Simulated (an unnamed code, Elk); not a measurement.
# TmAs: Kohn–Sham core eigenvalues

```
Tm As
1.0
     0.00000    2.85550    2.85550
     2.85550    0.00000    2.85550
     2.85550    2.85550    0.00000
Tm As
1 1
Direct
  0.00000 0.00000 0.00000
  0.50000 0.50000 0.50000
```

Atom numbers follow the list: Tm1, As2.

The cell is COD entry 9008750, as deposited and not checked against the literature; nothing was relaxed.

Where the f shell is localised, expect the real compound to differ from this run without U.

Runs of this kind can end on a higher state of the open shell or of the magnetic order, so this needn't be the ground state of the method.

All numbers below come from Elk 11.2.3 with local patches, DFT, PBE, all-electron APW+lo, Dirac cores, scalar-relativistic bands.

Settings: a Γ-centred 10×10×10 k mesh, Fermi–Dirac smearing of 0.0272 eV, R·Kmax = 8 on the mean sphere radius, lmax = 10, spin-polarised from start moments Tm1 up, ending with a cell moment of 1.59 μB; the unnamed code's LAPW agrees with Elk's plain run of this crystal in finding no gap and within 0.2 μB a magnetic atom in the moment (where the two part, Elk's levels and gaps are left out).

Levels are Kohn–Sham eigenvalues in eV below the Fermi level. Cores are solved by the Dirac equation on point nuclei, without Breit or QED terms; the bands are scalar-relativistic. These are initial-state values: measured binding energies are usually larger (except deep s levels of the heaviest atoms), while splittings and shifts carry over better.

Tm1 (sphere radius 2.68 bohr, 67.12 e inside): 1s 59218.0, 2s 9983.8, 2p1/2 9515.1, 2p3/2 8534.8, 3s 2242.9, 3p1/2 2036.9, 3p3/2 1829.92, 3d3/2 1478.82, 3d5/2 1433.59, 4s 440.67, 4p1/2 357.82, 4p3/2 311.02, 4d3/2 174.78, 4d5/2 166.25
As2 (sphere radius 2.29 bohr, 31.31 e inside): 1s 11709.2, 2s 1479.51, 2p1/2 1321.09, 2p3/2 1284.52, 3s 183.64, 3p1/2 130.43, 3p3/2 125.40

Task: What are the spin–orbit splittings of the core shells of Tm1?

Result: 2p 980.3 eV, 3p 207.0 eV, 3d 45.2 eV, 4p 46.8 eV, 4d 8.5 eV.

Wall-clock with 2 atoms in the input: unnamed code, 2.8 min on one thread (processor not recorded). Time covers all that its run computed. Some hosts were shared, so times are rough. The unnamed code was a development build.
